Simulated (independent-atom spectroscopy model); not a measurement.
**CuHgSBr: photoelectron survey**

Material: CuHgSBr, density 6.568 g/cm³ (from a cell in the Crystallography Open Database). Simulated survey. Each area is atoms × Dirac-Hartree-Slater cross section × dipole angular factor (unpolarised light) × TPP-2M mean free path, with flat transmission and tabulated elemental binding energies, so there are no chemical shifts. The TPP-2M gap parameter is set to 0, which shortens the paths if the solid is an insulator. Listed are full shells bound by more than 14 eV, with kinetic energy above 150 eV and area above 1 % of the strongest (a doublet is listed only if both partners pass the cuts on binding and kinetic energy, and then whole if its stronger partner passes 1 %); Auger lines and the 2s levels of N, O and F are left out, and shallow levels are bands in real solids.

Conditions: photon energy 1253.6 eV, 90° between source and analyser.

```tsv
binding energy (eV)	assignment	relative intensity
27.0	Br 4s	1.8
64.5	Hg 5p3/2	9.8
69.0	Br 3d5/2	17.5
70.0	Br 3d3/2	12.1
75.1	Cu 3p3/2	16.0
77.3	Cu 3p1/2	8.2
83.1	Hg 5p1/2	3.9
99.9	Hg 4f7/2	100.0
104.0	Hg 4f5/2	78.1
122.5	Cu 3s	9.0
127.0	Hg 5s	4.3
162.5	S 2p3/2	10.7
163.6	S 2p1/2	5.5
182.0	Br 3p3/2	29.1
189.0	Br 3p1/2	14.9
230.9	S 2s	13.1
257.0	Br 3s	12.9
358.8	Hg 4d5/2	77.8
378.2	Hg 4d3/2	50.0
576.6	Hg 4p3/2	31.3
680.2	Hg 4p1/2	8.9
802.2	Hg 4s	8.3
932.7	Cu 2p3/2	64.5
952.3	Cu 2p1/2	31.7
1096.7	Cu 2s	14.0
```

Task: How do the shares of the listed intensity compare with the atomic fractions?

Result: Hg: 58.8 % of the intensity, 25.0 % of the atoms; Cu: 22.6 % of the intensity, 25.0 % of the atoms; Br: 13.9 % of the intensity, 25.0 % of the atoms; S: 4.6 % of the intensity, 25.0 % of the atoms. Subshell cross sections and mean free paths differ from peak to peak.
